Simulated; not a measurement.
Crystal: YSi.

```
Y Si
1.0
     2.14330   -5.28377    0.00000
     2.14330    5.28377    0.00000
     0.00000    0.00000    3.83365
Y Si
2 2
Direct
  0.85937 0.14063 0.25000
  0.14063 0.85937 0.75000
  0.57552 0.42448 0.25000
  0.42448 0.57552 0.75000
```

The cell is a database's computed one.

Program: an electronic-structure code. Alike in all runs: task band structure; potentials or basis built-in PAW; no spin polarisation; cell as given; k mesh 7 × 7 × 7; smearing fermi-dirac 0.05 eV.

Question: Order these runs on this cell by their pressure, lowest first.
A. level PBEsol+U; U Y d U = 6.2 eV; cutoff (eV) 420; hubbard projectors ortho-atomic (the default); double counting fll (the default)
B. level r2SCAN+U; U Y d U = 8 eV; cutoff (eV) 500; hubbard projectors ortho-atomic (the default); double counting fll (the default)
C. level r2SCAN; cutoff (eV) 500

Answer: C (0.1 GPa), A (5.9 GPa), B (12.3 GPa).

Caveats: the PAW data sets come from PBE, with cores solved anew for the run's functional, which leaves a small shift of forces and pressure; U without spin polarisation on a metal has little footing (some runs); the U is typed as a test and isn't derived for this compound (some runs).

Runs at the PBE level aren't shown here.

Wall time of the runs with 4 atoms in the input: PBEsol+U band structure, 24 s; r2SCAN+U band structure, 44 s; r2SCAN band structure, 45 s. They ran on 2 threads of Intel Xeon at 2.5 GHz (Skylake/Cascade Lake). Each time covers all that its run computed. The hosts were shared, and the program was a development build.
